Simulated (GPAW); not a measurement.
# SnTe (F-43m) in GPAW: notebook

One crystal, SnTe, is run at these levels: PBEsol; tasks: relaxation of cell and atoms.

Program: GPAW 26.7.0. These are calculated values, not measurements. Logs are shortened: lines on timing, memory, paths and dates and some standing lists are left out, and cuts for length are marked. The log counts tension as positive stress, the text compression.

**1. The structure**

It takes space group F-43m (No. 216, cubic). The conventional cell has a = 7.222 Å, b = 7.222 Å, c = 7.222 Å, α = 90.00°, β = 90.00°, γ = 90.00°. Te (site symmetry -43m) is surrounded by 4 Sn at 3.13 Å. Sn (site symmetry -43m) has 4 Te at 3.13 Å as nearest neighbours.

Measurements of this composition are mostly on another form, of space group No. 225.

**2. Relaxation of cell and atoms, PBEsol**

The input, run.py:

```python
from ase import Atoms
from ase.filters import FrechetCellFilter
from ase.io import write
from ase.optimize import BFGS
from gpaw import GPAW, PW, setup_paths

setup_paths.insert(0, '.')

atoms = Atoms(['Te', 'Sn'],
              cell=[[0.0, 3.611146, 3.611146],
                    [3.611146, 0.0, 3.611146],
                    [3.611146, 3.611146, 0.0]],
              scaled_positions=[[0.25, 0.25, 0.25],
                                [0.0, 0.0, 0.0]],
              pbc=True)

calc = GPAW(mode=PW(600),
            xc='PBEsol',
            kpts={'size': (7, 7, 7), 'gamma': True},
            occupations={'name': 'fermi-dirac', 'width': 0.05},
            nbands=19,
            convergence={'density': 1e-05, 'forces': 0.0001},
            maxiter=150,
            txt='gpaw.txt')
atoms.calc = calc
opt = BFGS(FrechetCellFilter(atoms), trajectory='relax.traj', logfile='-')
done = opt.run(fmax=0.02, steps=60)
calc.write('gs.gpw')
write('result.traj', atoms)
print('Converged:', done)
print('Cell:', atoms.cell.cellpar().round(4))
print('Volume:', round(atoms.get_volume(), 4))
print(atoms.get_scaled_positions().round(5))
```

Potentials or basis: PAW data sets generated in the run's folder for this functional, pw.

Run with:

```bash
$ gpaw-setup -f PBEsol Sn Te
$ OMP_NUM_THREADS=1 python run.py
```

gpaw.txt:

```text
__  _  _
 | _ |_)|_||  |
 |__||  | ||/\| - 26.7.0

Input parameters:
  mode=PW(ecut=600.0),
  convergence={'density': 1e-05, 'forces': 0.0001},
  kpts=MonkhorstPack(size=(7, 7, 7), gamma=True),
  maxiter=150,
  nbands=19,
  occupations=Occupations(name='fermi-dirac', width=0.05),
  xc=XC(name='PBEsol')

Diagonalizing LCAO Hamiltonian
Converting LCAO to pw mode

             Te

       Sn

Atoms  # Å, Bohr magnetons
|   | symbol |        x |        y |        z |    initial magnetic moments |
|---|--------|----------|----------|----------|-----------------------------|
| 0 |     Te | 1.805573 | 1.805573 | 1.805573 | ( 0.0000,  0.0000,  0.0000) |
| 1 |     Sn | 0.000000 | 0.000000 | 0.000000 | ( 0.0000,  0.0000,  0.0000) |

Unit cell  # Å
| periodic |        x |        y |        z |  lengths |    angles |
|----------|----------|----------|----------|----------|-----------|
|      yes | 0.000000 | 3.611146 | 3.611146 | 5.106932 | 60.000000 |
|      yes | 3.611146 | 0.000000 | 3.611146 | 5.106932 | 60.000000 |
|      yes | 3.611146 | 3.611146 | 0.000000 | 5.106932 | 60.000000 |

Number of symmetries: 24
Symmetry operations  # r_c * U_cc + t_c -> r_c
|    | kind |            matrix            |
|----|------|------------------------------|
|  0 |  E   |  1, 0, 0,  0, 1, 0,  0, 0, 1 |
|  1 |  σ   |  1, 0, 0,  0, 0, 1,  0, 1, 0 |
|  2 |  σ   |  1, 0,-1,  0, 1,-1,  0, 0,-1 |
|  3 |  C3  |  1, 0,-1,  0, 0,-1,  0, 1,-1 |
|  4 |  C3  |  1,-1, 0,  0,-1, 1,  0,-1, 0 |
|  5 |  σ   |  1,-1, 0,  0,-1, 0,  0,-1, 1 |
|  6 |  σ   |  0, 1, 0,  1, 0, 0,  0, 0, 1 |
|  7 |  C3  |  0, 1, 0,  0, 0, 1,  1, 0, 0 |
|  8 |  C2  |  0, 1,-1,  1, 0,-1,  0, 0,-1 |
|  9 |  S4  |  0, 1,-1,  0, 0,-1,  1, 0,-1 |
| 10 |  C3  |  0, 0, 1,  1, 0, 0,  0, 1, 0 |
| 11 |  σ   |  0, 0, 1,  0, 1, 0,  1, 0, 0 |
| 12 |  S4  |  0, 0,-1,  1, 0,-1,  0, 1,-1 |
| 13 |  C3  |  0, 0,-1,  0, 1,-1,  1, 0,-1 |
[... 199 lines left out ...]
Gap: 0.284 eV
Transition (v -> c):
  (s=0, k=9, n=9, [0.43, 0.29, -0.29]) -> (s=0, k=16, n=10, [0.43, 0.43, 0.00])
Direct/indirect transitions are different
Direct gap: 0.785 eV
Transition at: (s=0, k=16, n=9, [0.43, 0.43, 0.00])

Stress tensor  # eV/Ang^3
|         x |        y |         z |
|-----------|----------|-----------|
|  0.009379 | 0.000000 | -0.000000 |
|  0.000000 | 0.009379 |  0.000000 |
| -0.000000 | 0.000000 |  0.009379 |

Forces  # eV/Ang
|       x |        y |       z |
|---------|----------|---------|
| 0.00000 | -0.00000 | 0.00000 |  # Te   0
| 0.00000 | -0.00000 | 0.00000 |  # Sn   1

Interpolating wave functions to new cell

             Te

       Sn

Atoms  # Å, Bohr magnetons
|   | symbol |        x |         y |        z |    initial magnetic moments |
|---|--------|----------|-----------|----------|-----------------------------|
| 0 |     Te | 1.799886 |  1.799886 | 1.799886 | ( 0.0000,  0.0000,  0.0000) |
| 1 |     Sn | 0.000000 | -0.000000 | 0.000000 | ( 0.0000,  0.0000,  0.0000) |

Unit cell  # Å
| periodic |         x |         y |        z |  lengths |    angles |
|----------|-----------|-----------|----------|----------|-----------|
|      yes | -0.000000 |  3.599772 | 3.599772 | 5.090846 | 60.000000 |
|      yes |  3.599772 | -0.000000 | 3.599772 | 5.090846 | 60.000000 |
|      yes |  3.599772 |  3.599772 | 0.000000 | 5.090846 | 60.000000 |

Number of symmetries: 24
Symmetry operations  # r_c * U_cc + t_c -> r_c
|    | kind |            matrix            |
|----|------|------------------------------|
|  0 |  E   |  1, 0, 0,  0, 1, 0,  0, 0, 1 |
|  1 |  σ   |  1, 0, 0,  0, 0, 1,  0, 1, 0 |
|  2 |  σ   |  1, 0,-1,  0, 1,-1,  0, 0,-1 |
|  3 |  C3  |  1, 0,-1,  0, 0,-1,  0, 1,-1 |
|  4 |  C3  |  1,-1, 0,  0,-1, 1,  0,-1, 0 |
|  5 |  σ   |  1,-1, 0,  0,-1, 0,  0,-1, 1 |
|  6 |  σ   |  0, 1, 0,  1, 0, 0,  0, 0, 1 |
|  7 |  C3  |  0, 1, 0,  0, 0, 1,  1, 0, 0 |
|  8 |  C2  |  0, 1,-1,  1, 0,-1,  0, 0,-1 |
|  9 |  S4  |  0, 1,-1,  0, 0,-1,  1, 0,-1 |
| 10 |  C3  |  0, 0, 1,  1, 0, 0,  0, 1, 0 |
| 11 |  σ   |  0, 0, 1,  0, 1, 0,  1, 0, 0 |
| 12 |  S4  |  0, 0,-1,  1, 0,-1,  0, 1,-1 |
| 13 |  C3  |  0, 0,-1,  0, 1,-1,  1, 0,-1 |
[... 198 lines left out ...]
Gap: 0.262 eV
Transition (v -> c):
  (s=0, k=9, n=9, [0.43, 0.29, -0.29]) -> (s=0, k=16, n=10, [0.43, 0.43, 0.00])
Direct/indirect transitions are different
Direct gap: 0.775 eV
Transition at: (s=0, k=16, n=9, [0.43, 0.43, 0.00])

Stress tensor  # eV/Ang^3
|        x |        y |        z |
|----------|----------|----------|
| 0.008115 | 0.000000 | 0.000000 |
| 0.000000 | 0.008115 | 0.000000 |
| 0.000000 | 0.000000 | 0.008115 |

Forces  # eV/Ang
|       x |        y |       z |
|---------|----------|---------|
| 0.00000 |  0.00000 | 0.00000 |  # Te   0
| 0.00000 | -0.00000 | 0.00000 |  # Sn   1

Interpolating wave functions to new cell

             Te

       Sn

Atoms  # Å, Bohr magnetons
|   | symbol |        x |         y |        z |    initial magnetic moments |
|---|--------|----------|-----------|----------|-----------------------------|
| 0 |     Te | 1.766159 |  1.766159 | 1.766159 | ( 0.0000,  0.0000,  0.0000) |
| 1 |     Sn | 0.000000 | -0.000000 | 0.000000 | ( 0.0000,  0.0000,  0.0000) |

Unit cell  # Å
| periodic |         x |        y |         z |  lengths |    angles |
|----------|-----------|----------|-----------|----------|-----------|
|      yes | -0.000000 | 3.532318 |  3.532318 | 4.995452 | 60.000000 |
|      yes |  3.532318 | 0.000000 |  3.532318 | 4.995452 | 60.000000 |
|      yes |  3.532318 | 3.532318 | -0.000000 | 4.995452 | 60.000000 |

Number of symmetries: 24
Symmetry operations  # r_c * U_cc + t_c -> r_c
|    | kind |            matrix            |
|----|------|------------------------------|
|  0 |  E   |  1, 0, 0,  0, 1, 0,  0, 0, 1 |
|  1 |  σ   |  1, 0, 0,  0, 0, 1,  0, 1, 0 |
|  2 |  σ   |  1, 0,-1,  0, 1,-1,  0, 0,-1 |
|  3 |  C3  |  1, 0,-1,  0, 0,-1,  0, 1,-1 |
|  4 |  C3  |  1,-1, 0,  0,-1, 1,  0,-1, 0 |
|  5 |  σ   |  1,-1, 0,  0,-1, 0,  0,-1, 1 |
|  6 |  σ   |  0, 1, 0,  1, 0, 0,  0, 0, 1 |
|  7 |  C3  |  0, 1, 0,  0, 0, 1,  1, 0, 0 |
|  8 |  C2  |  0, 1,-1,  1, 0,-1,  0, 0,-1 |
|  9 |  S4  |  0, 1,-1,  0, 0,-1,  1, 0,-1 |
| 10 |  C3  |  0, 0, 1,  1, 0, 0,  0, 1, 0 |
| 11 |  σ   |  0, 0, 1,  0, 1, 0,  1, 0, 0 |
| 12 |  S4  |  0, 0,-1,  1, 0,-1,  0, 1,-1 |
| 13 |  C3  |  0, 0,-1,  0, 1,-1,  1, 0,-1 |
[... 200 lines left out ...]
Gap: 0.121 eV
Transition (v -> c):
  (s=0, k=9, n=9, [0.43, 0.29, -0.29]) -> (s=0, k=16, n=10, [0.43, 0.43, 0.00])
Direct/indirect transitions are different
Direct gap: 0.712 eV
Transition at: (s=0, k=16, n=9, [0.43, 0.43, 0.00])

Stress tensor  # eV/Ang^3
|         x |         y |         z |
|-----------|-----------|-----------|
| -0.000429 |  0.000000 | -0.000000 |
|  0.000000 | -0.000429 |  0.000000 |
| -0.000000 |  0.000000 | -0.000429 |

Forces  # eV/Ang
|       x |       y |        z |
|---------|---------|----------|
| 0.00000 | 0.00000 | -0.00000 |  # Te   0
| 0.00000 | 0.00000 | -0.00000 |  # Sn   1

# Writing to gs.gpw (mode='')
```

stdout:

```text
Step          Energy          fmax
BFGS:    0       -7.856869        0.441654
BFGS:    1       -7.864576        0.378527
BFGS:    2       -7.884940        0.018917
Converged: True
Cell: [ 4.9955  4.9955  4.9955 60.     60.     60.    ]
Volume: 88.1474
[[0.25 0.25 0.25]
 [0.   0.   0.  ]]
```

Wall time 62 s (1 thread of Arm Neoverse V2, shared host); peak memory 0.23 GiB.

Results:

| Item | Value |
| --- | --- |
| Free energy | -7.8849 eV |
| Relaxed volume | 44.07 Å³/atom |
| Relaxed cell | a = 4.995 Å, b = 4.995 Å, c = 4.995 Å, α = 60.00°, β = 60.00°, γ = 60.00° |
| Space group after relaxing (to 0.05 Å) | F-43m (No. 216) |
| Energy gained by relaxing | 13.4 meV/atom |
| Ionic steps | 3 |
| Pressure after relaxing | 0.1 GPa |
| Band gap on the k mesh | 0.12 eV, indirect (least direct gap 0.71 eV) |

Step by step:
```csv
step,energy change (eV),largest force (eV/Å),pressure (GPa),volume (Å³)
1,0.0000,0.0000,-1.50,94.18
2,-0.0076,0.0000,-1.30,93.29
3,-0.0269,0.0000,0.07,88.15
```

Final structure:
```cif
data_structure
_symmetry_space_group_name_H-M 'P 1'
_symmetry_Int_Tables_number 1
_cell_length_a 4.9955
_cell_length_b 4.9955
_cell_length_c 4.9955
_cell_angle_alpha 60.000
_cell_angle_beta 60.000
_cell_angle_gamma 60.000
_cell_volume 88.15
loop_
_atom_site_label
_atom_site_type_symbol
_atom_site_fract_x
_atom_site_fract_y
_atom_site_fract_z
_atom_site_occupancy
Te1 Te 0.25000 0.25000 0.25000 1
Sn1 Sn 0.00000 0.00000 0.00000 1
```

Levels at points of the mesh, in eV from the valence-band top:
```
           k point  band 8  band 9  band 10  band 11  band 12  band 13
(0.00, 0.00, 0.00)   -1.95   -1.95    -1.95     1.08     1.08     1.08
```

Caveat: the real-space grid changes only in steps as the cell moves; spin-orbit coupling is left out, which moves the levels of the heavy elements; an odd mesh through Γ misses points on the zone boundary, where band edges often lie.

(Part 1 of 3 ends here.)
